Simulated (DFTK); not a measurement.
Crystal: CdS (Hawleyite).

```
CELL_PARAMETERS angstrom
0.00000 2.91650 2.91650
2.91650 0.00000 2.91650
2.91650 2.91650 0.00000
ATOMIC_POSITIONS crystal
Cd 0.00000 0.00000 0.00000
S 0.75000 0.75000 0.75000
```

Base run:

```yaml
Program: DFTK 0.8.2
Functional: PBE
Potentials_or_basis: dojo.nc.sr.pbe.v0_4_1.standard.upf (PBE)
Cutoff: 1388 eV
k_mesh: 8 × 8 × 8
Occupations: fermi-dirac, width 0.05 eV
Spin: no spin polarisation
```

Its results: band gap on the k mesh 1.15 eV, direct.

Question: The run is repeated on the same cell with these changes: functional from PBE to PBEsol; potentials or basis from dojo.nc.sr.pbe.v0_4_1.standard.upf (PBE) to dojo.nc.sr.pbesol.v0_4_1.standard.upf (PBEsol). What comes out?

Answer: Band gap on the k mesh 1.00 eV, direct.

A k mesh can miss the band edges.

Not every run made on this cell is shown here.

Of two timed runs behind this (inputs of 2 atoms), the shorter needed 2.8 min of wall time and the longer 8.4 min, on one thread of AMD EPYC 9R45 (Zen 5) or Intel Xeon Platinum 8375C (Ice Lake). The hosts were shared, so the times are rough.
